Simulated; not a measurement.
# Ti2C on a mismatched substrate

All numbers below come from an electronic-structure code, DFT PBEsol, scalar-relativistic, plane waves, PAW. Settings: 420 eV cutoff, 12×12×4 k-mesh, Gaussian smearing of 0.10 eV, no spin polarisation.

Starting point, cell and atoms relaxed:

```
Ti C
1.0
     3.05281    0.00000    0.00000
    -1.52640    2.64381    0.00000
     0.00000    0.00000   14.31823
Ti C
6 3
Direct
  0.33333 0.66667 0.91248
  0.00000 0.00000 0.75418
  0.00000 0.00000 0.24582
  0.66667 0.33333 0.08752
  0.66667 0.33333 0.57915
  0.33333 0.66667 0.42085
  0.66667 0.33333 0.83333
  0.33333 0.66667 0.16667
  0.00000 0.00000 0.50000
```

The a-b plane is strained alike in both directions, as on a substrate, while c and the atoms relax within the symmetry that the strain leaves. Stress is positive in compression; energies are free energies at the smearing used, per atom. In a metal the modulus and the response of c depend on the k mesh and the smearing, and in simple metals such as Al they can be off by tens of per cent.

```
strain (%) c (Å)  σ in plane (GPa)  ΔE (meV/atom)
      -3.0  14.5856             12.21          27.91
      -2.0  14.4939              7.76          12.12
      -1.0  14.4036              3.76           2.99
      +0.0  14.3182              0.00           0.00
      +1.0  14.2351             -3.61           2.91
      +2.0  14.1520             -7.03          11.53
      +3.0  14.0669            -10.22          25.53
```

Task: Get the biaxial modulus twice, from the stresses and from the energies of the innermost pair.

Result: From stress: M = −Δσ/Δε = (3.76 − (-3.61)) / 0.020 = 369 GPa. Two in-plane directions each store σε/2, so the energy density is Mε²: M = (mean ΔE)/(V ε²) = 2.95 meV / (12.840 Å³ × 0.010²) × 0.16022 GPa Å³/meV = 369 GPa. The two agree.

Task: How well does Mε², with M from the stresses, predict the outermost points?

Result: 26.6 meV predicted against 27.9 computed at -3.0 %; 26.6 meV predicted against 25.5 computed at +3.0 %. The departures hold terms beyond second order and the noise of the energies.

Task: How does c respond, and up to what thickness can a film with 1 % or 2 % misfit stay coherent on a thick substrate?

Result: c answers with ε_c = −0.59 ε. In an isotropic solid that ratio is 2ν/(1 − ν), so ν = r/(2 + r) = 0.23. A film of thickness h stores Mε²h per area, 36.9 mJ/m² per nm at 1 %. The Matthews–Blakeslee balance for pure edge misfit dislocations, h = b/(8πf(1 + ν)) × (ln(h/b) + 1), with b taken as the in-plane vector a = 3.05 Å, solved by iteration, gives 3.4 nm at f = 1 % and 1.2 nm at 2 %. This is an isotropic estimate in which the moduli cancel; the real Burgers vector, glide system, anisotropy and slow kinetics can shift it by a factor of a few, mostly upward.

Wall-clock times with 9 atoms in the input, where recorded: PBEsol single point, 14 s; PBEsol cell relaxation (6 runs), 60 to 65 s each. They ran on one thread of Intel Xeon 6975P-C (Granite Rapids). Launch command: `dft run input.yaml --threads 1 --pin off --max-ram 2560MiB --backend cpu --events-out ev --progress --plain --runs-dir out`. Each time covers all that its run computed. The hosts were shared, so the times are rough. The program was a development build.
